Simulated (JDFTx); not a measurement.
# Ta3O7F (Cmmm) in JDFTx: reference runs

Reference runs on Ta3O7F: the cell as given.

Program: JDFTx 1.7.0 (patched build). These are calculated values, not measurements. Logs are shortened: lines on timing, memory, paths and dates and some standing lists are left out, and cuts for length are marked. The log counts tension as positive stress, the text compression.

### 1 The crystal as given

The structure is orthorhombic, space group Cmmm (No. 65). Conventional cell: a = 6.448 Å, b = 10.729 Å, c = 3.848 Å, α = 90.00°, β = 90.00°, γ = 90.00°. Ta (site symmetry m2m) is surrounded by 6 O at 1.93 to 2.08 Å and 1 F at 2.12 Å. Around Ta (site symmetry mmm) lie 6 O at 1.92 to 2.00 Å. F (site symmetry mmm) is surrounded by 2 Ta at 2.12 Å. O (site symmetry m) has 3 Ta at 2.00 to 2.08 Å as nearest neighbours. O (site symmetry m2m) is surrounded by 2 Ta at 1.93 Å. O (site symmetry mmm) is surrounded by 2 Ta at 1.92 Å.

The cell comes from a database or a generator and needn't be the stable form of this composition.

### 2 Single point, PBEsol

File Ta3O7F.in:

```
lattice \
    6.0920810337     6.0920810337     0.0000000000 \
  -10.1375410344    10.1375410344     0.0000000000 \
    0.0000000000     0.0000000000     7.2715254374
coords-type Lattice
ion Ta     0.3021720700     0.6978279300     0.0000000000 1
ion Ta     0.6978279300     0.3021720700     0.0000000000 1
ion Ta     0.0000000000     0.0000000000     0.0000000000 1
ion F      0.5000000000     0.5000000000     0.0000000000 1
ion O      0.9551528900     0.6623841300     0.0000000000 1
ion O      0.6623841300     0.9551528900     0.0000000000 1
ion O      0.3150972700     0.6849027300     0.5000000000 1
ion O      0.6849027300     0.3150972700     0.5000000000 1
ion O      0.0000000000     0.0000000000     0.5000000000 1
ion O      0.0448471100     0.3376158700     0.0000000000 1
ion O      0.3376158700     0.0448471100     0.0000000000 1

ion-species pseudo/Ta.upf
ion-species pseudo/F.upf
ion-species pseudo/O.upf
elec-cutoff 42 336
elec-ex-corr gga-PBEsol
kpoint-folding 5 5 7
elec-smearing Fermi 0.0018374661
elec-n-bands 55
electronic-SCF nIterations 100 energyDiffThreshold 1e-09
electronic-minimize nIterations 30 energyDiffThreshold 1e-7
converge-empty-states yes
forces-output-coords Cartesian

dump-name run.$VAR
dump End Ecomponents EigStats BandEigs Kpoints Forces Stress ElecDensity Dtot KEdensity
```

Potentials or basis: PseudoDojo-SR-PBEsol-0.4.1-standard with smoothed tails.

Command:

```
> jdftx -c 1 -i Ta3O7F.in -o Ta3O7F.out
```

Log:

```text
*************** JDFTx 1.7.0 (patched build) ***************

Input parsed successfully to the following command list (including defaults):

basis kpoint-dependent
converge-empty-states yes
coords-type Lattice
core-overlap-check vector
coulomb-interaction Periodic
davidson-band-ratio 1.1
dump End Forces ElecDensity KEdensity Dtot BandEigs EigStats Ecomponents Stress Kpoints
dump-name run.$VAR
elec-cutoff 42 336
elec-eigen-algo Davidson
elec-ex-corr gga-PBEsol
elec-n-bands 55 1
elec-smearing Fermi 0.00183747
electronic-minimize  \
	dirUpdateScheme      FletcherReeves \
	linminMethod         DirUpdateRecommended \
	nIterations          30 \
	history              15 \
	knormThreshold       0 \
	maxThreshold         no \
	energyDiffThreshold  1e-07 \
	nEnergyDiff          2 \
	convergeAll          no \
	alphaTstart          1 \
	alphaTmin            1e-10 \
	updateTestStepSize   yes \
	alphaTreduceFactor   0.1 \
	alphaTincreaseFactor 3 \
	nAlphaAdjustMax      3 \
	wolfeEnergy          0.0001 \
	wolfeGradient        0.9 \
	abortOnFailedStep    no \
	fdTest               no
electronic-scf  \
	nIterations	100 \
	energyDiffThreshold	1e-09 \
	residualThreshold	1e-07 \
	mixFraction	0.5 \
	qMetric	0.8 \
	history	10 \
	nEigSteps	2 \
	eigDiffThreshold	1e-08 \
	mixedVariable	Density \
	qKerker	0.8 \
	qKappa	-1 \
	verbose	no \
	mixFractionMag	1.5
exchange-regularization WignerSeitzTruncated
fluid None
fluid-ex-corr lda-TF lda-PZ
fluid-gummel-loop 10 1.000000e-05
fluid-minimize  \
	dirUpdateScheme      PolakRibiere \
	linminMethod         DirUpdateRecommended \
	nIterations          100 \
	history              15 \
	knormThreshold       0 \
	maxThreshold         no \
	energyDiffThreshold  0 \
	nEnergyDiff          2 \
	convergeAll          no \
	alphaTstart          1 \
	alphaTmin            1e-10 \
	updateTestStepSize   yes \
	alphaTreduceFactor   0.1 \
	alphaTincreaseFactor 3 \
	nAlphaAdjustMax      3 \
	wolfeEnergy          0.0001 \
	wolfeGradient        0.9 \
	abortOnFailedStep    no \
	fdTest               no
fluid-solvent H2O 55.338 ScalarEOS \
	epsBulk 78.4 \
	pMol 0.92466 \
	epsInf 1.77 \
	Pvap 1.06736e-10 \
	sigmaBulk 4.62e-05 \
	Rvdw 2.61727 \
	Res 1.42 \
	tauNuc 343133 \
	poleEl 15 7 1
forces-output-coords Cartesian
ion Ta   0.302172070000000   0.697827930000000   0.000000000000000 1
ion Ta   0.697827930000000   0.302172070000000   0.000000000000000 1
ion Ta   0.000000000000000   0.000000000000000   0.000000000000000 1
ion F   0.500000000000000   0.500000000000000   0.000000000000000 1
ion O   0.955152890000000   0.662384130000000   0.000000000000000 1
ion O   0.662384130000000   0.955152890000000   0.000000000000000 1
ion O   0.315097270000000   0.684902730000000   0.500000000000000 1
ion O   0.684902730000000   0.315097270000000   0.500000000000000 1
ion O   0.000000000000000   0.000000000000000   0.500000000000000 1
ion O   0.044847110000000   0.337615870000000   0.000000000000000 1
ion O   0.337615870000000   0.044847110000000   0.000000000000000 1
ion-species pseudo/Ta.upf
ion-species pseudo/F.upf
ion-species pseudo/O.upf
ion-width 0
ionic-minimize  \
	dirUpdateScheme      L-BFGS \
	linminMethod         DirUpdateRecommended \
	nIterations          0 \
	history              15 \
	knormThreshold       0.0001 \
	maxThreshold         no \
	energyDiffThreshold  1e-06 \
	nEnergyDiff          2 \
	convergeAll          no \
	alphaTstart          1 \
	alphaTmin            1e-10 \
	updateTestStepSize   yes \
	alphaTreduceFactor   0.1 \
	alphaTincreaseFactor 3 \
	nAlphaAdjustMax      3 \
	wolfeEnergy          0.0001 \
	wolfeGradient        0.9 \
	abortOnFailedStep    no \
	fdTest               no
kpoint   0.000000000000   0.000000000000   0.000000000000  1.00000000000000
kpoint-folding 5 5 7
latt-move-scale 1 1 1
latt-scale 1 1 1
lattice  \
	   6.092081033700000    6.092081033700000    0.000000000000000  \
	 -10.137541034400000   10.137541034400000    0.000000000000000  \
	   0.000000000000000    0.000000000000000    7.271525437400000
lattice-minimize  \
	dirUpdateScheme      L-BFGS \
	linminMethod         DirUpdateRecommended \
	nIterations          0 \
	history              15 \
	knormThreshold       0 \
	maxThreshold         no \
	energyDiffThreshold  1e-06 \
	nEnergyDiff          2 \
	convergeAll          no \
	alphaTstart          1 \
	alphaTmin            1e-10 \
	updateTestStepSize   yes \
	alphaTreduceFactor   0.1 \
	alphaTincreaseFactor 3 \
	nAlphaAdjustMax      3 \
	wolfeEnergy          0.0001 \
	wolfeGradient        0.9 \
	abortOnFailedStep    no \
	fdTest               no
lcao-params -1 1e-06 0.00183747
pcm-variant GLSSA13
perturb-minimize  \
	nIterations            0 \
	algorithm              MINRES \
	residualTol            0.0001 \
	residualDiffThreshold  0.0001 \
	CGBypass               no \
	recomputeResidual      no
spintype no-spin
subspace-rotation-factor 1 yes
symmetries automatic
symmetry-threshold 0.0001

---------- Setting up symmetries ----------

Found 8 point-group symmetries of the bravais lattice
Found 8 space-group symmetries with basis
Applied RMS atom displacement 0 bohrs to make symmetries exact.

---------- Initializing the Grid ----------
R =
[      6.09208      6.09208            0  ]
[     -10.1375      10.1375            0  ]
[            0            0      7.27153  ]
unit cell volume = 898.16
G =
[   0.515685  -0.309897          0  ]
[   0.515685   0.309897         -0  ]
[         -0          0   0.864081  ]
Minimum fftbox size, Smin = [  100  100  64  ]
Chosen fftbox size, S = [  100  100  64  ]

---------- Initializing tighter grid for wavefunction operations ----------
R =
[      6.09208      6.09208            0  ]
[     -10.1375      10.1375            0  ]
[            0            0      7.27153  ]
unit cell volume = 898.16
G =
[   0.515685  -0.309897          0  ]
[   0.515685   0.309897         -0  ]
[         -0          0   0.864081  ]
Minimum fftbox size, Smin = [  72  72  44  ]
Chosen fftbox size, S = [  72  72  48  ]

---------- Exchange Correlation functional ----------
Initalized PBEsol GGA exchange.
Initalized PBEsol GGA correlation.

---------- Setting up pseudopotentials ----------
Width of ionic core gaussian charges (only for fluid interactions / plotting) set to 0

Reading pseudopotential file 'pseudo/Ta.upf':
  'Ta' pseudopotential, 'PBESOL' functional
  Generated using ONCVPSP code by D. R. Hamann
  13 valence electrons, 4 orbitals, 8 projectors, 1001 radial grid points, with lMax = 3
    5S    l: 0   occupation:  2.0   eigenvalue: -2.683866
    5P    l: 1   occupation:  6.0   eigenvalue: -1.448529
    5D    l: 2   occupation:  3.0   eigenvalue: -0.133056
    6S    l: 0   occupation:  2.0   eigenvalue: -0.201047
  Core radius for overlap checks: 2.22 bohrs.

Reading pseudopotential file 'pseudo/F.upf':
  'F' pseudopotential, 'PBESOL' functional
  Generated using ONCVPSP code by D. R. Hamann
  7 valence electrons, 2 orbitals, 5 projectors, 832 radial grid points, with lMax = 2
    2S    l: 0   occupation:  2.0   eigenvalue: -1.092210
    2P    l: 1   occupation:  5.0   eigenvalue: -0.406148
  Core radius for overlap checks: 1.56 bohrs.

Reading pseudopotential file 'pseudo/O.upf':
  'O' pseudopotential, 'PBESOL' functional
  Generated using ONCVPSP code by D. R. Hamann
  6 valence electrons, 2 orbitals, 5 projectors, 936 radial grid points, with lMax = 2
    2S    l: 0   occupation:  2.0   eigenvalue: -0.874950
    2P    l: 1   occupation:  4.0   eigenvalue: -0.329796
  Core radius for overlap checks: 1.39 bohrs.

Initialized 3 species with 11 total atoms.

Folded 1 k-points by 5x5x7 to 175 k-points.

---------- Setting up k-points, bands, fillings ----------
Reduced to 36 k-points under symmetry.
Computing the number of bands and number of electrons
Calculating initial fillings.
nElectrons:  88.000000   nBands: 55   nStates: 36

----- Setting up reduced wavefunction bases (one per k-point) -----
average nbasis = 11677.320 , ideal nbasis = 11676.744

---------- Setting up ewald sum ----------
Optimum gaussian width for ewald sums = 2.581047 bohr.
Real space sum over 891 unit cells with max indices [  4  4  5  ]
Reciprocal space sum over 3757 terms with max indices [  8  8  6  ]

---------- Allocating electronic variables ----------
Initializing wave functions:  linear combination of atomic orbitals
Ta pseudo-atom occupations:   s ( 2 2 )  p ( 6 )  d ( 3 )
F pseudo-atom occupations:   s ( 2 )  p ( 5 )
O pseudo-atom occupations:   s ( 2 )  p ( 4 )
	FillingsUpdate:  mu: +0.498513268  nElectrons: 88.000000
LCAOMinimize: Iter:   0  F: -312.1492309174064985  |grad|_K:  5.629e-03  alpha:  1.000e+00
	FillingsUpdate:  mu: +0.450939233  nElectrons: 88.000000
LCAOMinimize: Iter:   1  F: -312.7734193691082965  |grad|_K:  4.291e-03  alpha:  1.443e-01  linmin: -3.004e-01  cgtest:  8.684e-01
LCAOMinimize: Encountered beta<0, resetting CG.
[... 16 lines of inner loops ...]
LCAOMinimize: Iter:   8  F: -313.3227776102121993  |grad|_K:  4.597e-07  alpha:  3.781e-01  linmin:  3.126e-04  cgtest: -1.135e-03
	FillingsUpdate:  mu: +0.359587164  nElectrons: 88.000000
LCAOMinimize: Iter:   9  F: -313.3227776211599007  |grad|_K:  7.719e-08  alpha:  7.255e-01  linmin:  3.521e-04  cgtest:  2.352e-04
LCAOMinimize: Converged (|Delta F|<1.000000e-06 for 2 iters).

-------- Electronic minimization -----------
Will mix electronic density at each iteration.
	FillingsUpdate:  mu: +0.359587164  nElectrons: 88.000000
	FillingsUpdate:  mu: +0.353606657  nElectrons: 88.000000
SCF: Cycle:  0   F: -313.681782443708926   dF: -3.590e-01   |Residual|: 3.704e-01   |deigs|: 1.231e-02
	FillingsUpdate:  mu: +0.346322144  nElectrons: 88.000000
SCF: Cycle:  1   F: -313.794383785266064   dF: -1.126e-01   |Residual|: 9.386e-02   |deigs|: 2.474e-02
	FillingsUpdate:  mu: +0.346513058  nElectrons: 88.000000
SCF: Cycle:  2   F: -313.800289407965181   dF: -5.906e-03   |Residual|: 4.508e-02   |deigs|: 5.377e-03
	FillingsUpdate:  mu: +0.347277897  nElectrons: 88.000000
SCF: Cycle:  3   F: -313.800710944501361   dF: -4.215e-04   |Residual|: 1.142e-02   |deigs|: 1.527e-03
	FillingsUpdate:  mu: +0.347679468  nElectrons: 88.000000
SCF: Cycle:  4   F: -313.800786877748862   dF: -7.593e-05   |Residual|: 4.082e-03   |deigs|: 5.973e-04
	FillingsUpdate:  mu: +0.348101188  nElectrons: 88.000000
SCF: Cycle:  5   F: -313.800801749069024   dF: -1.487e-05   |Residual|: 1.889e-03   |deigs|: 4.959e-04
	FillingsUpdate:  mu: +0.348359512  nElectrons: 88.000000
SCF: Cycle:  6   F: -313.800806887736087   dF: -5.139e-06   |Residual|: 7.282e-04   |deigs|: 2.612e-04
	FillingsUpdate:  mu: +0.348460972  nElectrons: 88.000000
SCF: Cycle:  7   F: -313.800808298265508   dF: -1.411e-06   |Residual|: 4.345e-04   |deigs|: 9.420e-05
[... 7 lines left out ...]
SCF: Cycle: 11   F: -313.800809072207016   dF: -3.216e-08   |Residual|: 1.715e-05   |deigs|: 2.558e-06
	FillingsUpdate:  mu: +0.348466490  nElectrons: 88.000000
SCF: Cycle: 12   F: -313.800809088658809   dF: -1.645e-08   |Residual|: 7.351e-06   |deigs|: 3.159e-06
	FillingsUpdate:  mu: +0.348466713  nElectrons: 88.000000
SCF: Cycle: 13   F: -313.800809097099147   dF: -8.440e-09   |Residual|: 7.503e-06   |deigs|: 2.137e-06
	FillingsUpdate:  mu: +0.348466294  nElectrons: 88.000000
SCF: Cycle: 14   F: -313.800809101652533   dF: -4.553e-09   |Residual|: 4.971e-06   |deigs|: 2.215e-06
	FillingsUpdate:  mu: +0.348466145  nElectrons: 88.000000
SCF: Cycle: 15   F: -313.800809103903021   dF: -2.250e-09   |Residual|: 2.369e-06   |deigs|: 2.065e-06
	FillingsUpdate:  mu: +0.348466017  nElectrons: 88.000000
SCF: Cycle: 16   F: -313.800809105138001   dF: -1.235e-09   |Residual|: 1.158e-06   |deigs|: 1.983e-06
	FillingsUpdate:  mu: +0.348465964  nElectrons: 88.000000
SCF: Cycle: 17   F: -313.800809105777205   dF: -6.392e-10   |Residual|: 6.622e-07   |deigs|: 1.903e-06
	FillingsUpdate:  mu: +0.348466010  nElectrons: 88.000000
SCF: Cycle: 18   F: -313.800809106113377   dF: -3.362e-10   |Residual|: 1.216e-06   |deigs|: 1.800e-06
SCF: Converged (|Delta E|<1.000000e-09 for 2 iters).

Setting wave functions to eigenvectors of Hamiltonian
Converging empty states (this may take a while): |deigs|: 8.948e-05

# Stress tensor in Cartesian coordinates [Eh/a0^3]:
[  9.37883e-05            0            0  ]
[            0    0.0001228            0  ]
[            0            0  0.000105287  ]

# Ionic positions in lattice coordinates:
ion Ta   0.302172070000000   0.697827930000000   0.000000000000000 1
ion Ta   0.697827930000000   0.302172070000000   0.000000000000000 1
ion Ta   0.000000000000000   0.000000000000000   0.000000000000000 1
ion F   0.500000000000000   0.500000000000000   0.000000000000000 1
ion O   0.955152890000000   0.662384130000000   0.000000000000000 1
ion O   0.662384130000000   0.955152890000000   0.000000000000000 1
ion O   0.315097270000000   0.684902730000000   0.500000000000000 1
ion O   0.684902730000000   0.315097270000000   0.500000000000000 1
ion O   0.000000000000000   0.000000000000000   0.500000000000000 1
ion O   0.044847110000000   0.337615870000000   0.000000000000000 1
ion O   0.337615870000000   0.044847110000000   0.000000000000000 1

# Forces in Cartesian coordinates:
force Ta   0.000000000000000   0.001273928990724   0.000000000000000 1
force Ta  -0.000000000000000  -0.001273928990724   0.000000000000000 1
force Ta   0.000000000000000   0.000000000000000   0.000000000000000 1
force F   0.000000000000000   0.000000000000000   0.000000000000000 1
force O   0.000599708024759  -0.000206619217510   0.000000000000000 1
force O   0.000599708024759   0.000206619217510  -0.000000000000000 1
force O   0.000000000000000   0.000911168074212   0.000000000000000 1
force O   0.000000000000000  -0.000911168074212   0.000000000000000 1
force O   0.000000000000000   0.000000000000000   0.000000000000000 1
force O  -0.000599708024760   0.000206619217510   0.000000000000000 1
force O  -0.000599708024759  -0.000206619217510  -0.000000000000000 1

# Energy components:
   Eewald =     -221.5311955894723610
       EH =       78.3100979302651297
     Eloc =     -251.3769884968298243
      Enl =       -7.1822071390791313
      Exc =      -78.3051122945271061
 Exc_core =       21.9454914891688730
       KE =      144.3391049943615201
-------------------------------------
     Etot =     -313.8008091061128653
       TS =        0.0000000000005108
-------------------------------------
        F =     -313.8008091061133769

IonicMinimize: Iter:   0  F: -313.800809106113377  |grad|_K:  4.443e-04
IonicMinimize: None of the convergence criteria satisfied after 0 iterations.

#--- Lowdin population analysis ---
# oxidation-state Ta +1.705 +1.705 +1.698
# oxidation-state F -0.432
# oxidation-state O -0.618 -0.618 -0.603 -0.603 -0.621 -0.618 -0.618

Dumping 'run.eigStats' ...
	eMin: -2.190388 at state 0 ( [ +0.000000 +0.000000 +0.000000 ] spin 0 )
	HOMO: +0.303408 at state 35 ( [ +0.400000 -0.400000 +0.428571 ] spin 0 )
	mu  : +0.348466
	LUMO: +0.391423 at state 16 ( [ +0.200000 +0.400000 +0.000000 ] spin 0 )
	eMax: +0.577787 at state 35 ( [ +0.400000 -0.400000 +0.428571 ] spin 0 )
	HOMO-LUMO gap: +0.088015
	Optical gap  : +0.111258 at state 8 ( [ +0.000000 +0.400000 +0.000000 ] spin 0 )
Done!
[note: mu as printed may lie anywhere between the filled and the empty levels]
```

Wall time 19 min (1 thread of Intel Xeon Platinum 8488C (Sapphire Rapids), shared host); peak memory 1.8 GiB.

What came out:

| Property | Result |
| --- | --- |
| Free energy | -8538.9550 eV |
| Pressure | -3.2 GPa |
| Largest force | 0.066 eV/Å |
| Band gap on the k mesh | 2.40 eV, indirect (least direct gap 3.03 eV) |
| Loewdin charges | Ta +1.71, +1.70; F -0.43; O -0.62, -0.60 e |

Forces in eV/Å, atoms in the order of the input:
```
Ta   0.000  0.066  0.000
Ta   0.000 -0.066  0.000
Ta   0.000  0.000  0.000
F    0.000  0.000  0.000
O    0.031 -0.011  0.000
O    0.031  0.011  0.000
O    0.000  0.047  0.000
O    0.000 -0.047  0.000
O    0.000  0.000  0.000
O   -0.031  0.011  0.000
O   -0.031 -0.011  0.000
```

Stress tensor (GPa, compression positive):
```
-2.76  0.00  0.00
 0.00 -3.61  0.00
 0.00  0.00 -3.10
```

Caveat: spin-orbit coupling is left out, which moves the levels of the heavy elements; an odd mesh through Γ misses points on the zone boundary, where band edges often lie.
